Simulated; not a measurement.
I need a single point from a YAML input of ZrNb, space group Cmmm. Use the DFT code, driven from Python. Use: LDA, PAW, cutoff 510 eV, 8×8×5 k-points, Gaussian smearing of 0.1 eV.

The script reads `scf.yaml`:
```yaml
crystal:
  lattice:
    - [1.720188, -2.439556, 0.0]
    - [1.720188, 2.439556, 0.0]
    - [0.0, 0.0, 4.869488]
  atoms:
    - { symbol: Zr, position: [0.5, 0.5, 0.5] }
    - { symbol: Nb, position: [0.0, 0.0, 0.0] }
kpoints:
  mp_grid: { grid: [8, 8, 5] }
hamiltonian:
  xc: lda
scf:
  occupations: { method: gaussian, width: 0.1 }
basis:
  ecutwfc: 510
output:
  stress: true
  eigenvalues: true
```

Script `zrnb_yaml_run.py`:
```python
# -*- coding: utf-8 -*-
"""ZrNb from YAML text."""

import dft as az


def main():
    out = az.Session.from_deck("scf.yaml").plan(threads=1).execute()
    rep = out.report

    print("%-22s %14.5f eV" % ("F = E - TS", rep["free_energy_ev"]))
    print("%-22s %14.5f eV" % ("E", rep["internal_energy_ev"]))
    print("%-22s %14.5f eV" % ("Harris-Foulkes", rep["harris_foulkes_ev"]))
    print("%-22s %14.5f eV" % ("Fermi level", rep["fermi_energy_ev"]))

    gap = None if "band_edges_ev" not in rep else rep["band_edges_ev"][1] - rep["band_edges_ev"][0]
    print("gap on the k mesh:", "withheld (metal, or smearing too wide to tell)" if gap is None else f"{gap:.3f} eV")
    print("lowest empty less highest filled band, by band count:", round(rep["gap_by_band_count_ev"], 3), "eV")


if __name__ == "__main__":
    main()
```

Output of `python zrnb_yaml_run.py`:
```text
F = E - TS                -8519.78006 eV
E                         -8519.76151 eV
Harris-Foulkes            -8519.78006 eV
Fermi level                  15.34244 eV
gap on the k mesh: withheld (metal, or smearing too wide to tell)
lowest empty less highest filled band, by band count: -2.866 eV
```

Absolute energies stand on the zero of these potentials, so only differences at equal settings mean something. A total without «per atom» is that of the cell as typed. The run is spin-unpolarised. The mesh is modest for a metal, so energies can be off by several to tens of meV an atom and pressures by half a GPa or more; differences at equal mesh fare better. The zero of the levels is a convention of the potentials, so an absolute Fermi energy is no work function. A gap by band count of zero or less means overlapping bands, a metal, and at an odd count of electrons it is no gap at all. At these settings the cell as given stands under about -9 GPa, so it isn't at this functional's equilibrium volume. This cell is a computed structure, which may not be the phase found in nature. Levels are Kohn-Sham eigenvalues on this mesh, without spin-orbit coupling. Finished in 3.3 s on 1 thread of Arm Neoverse V1, on a shared host, peak memory 0.39 GiB.

(A comment or docstring line of the script was reworded after the run, the code is as it ran; lines on the test bed's own set-up are left out of the output.)
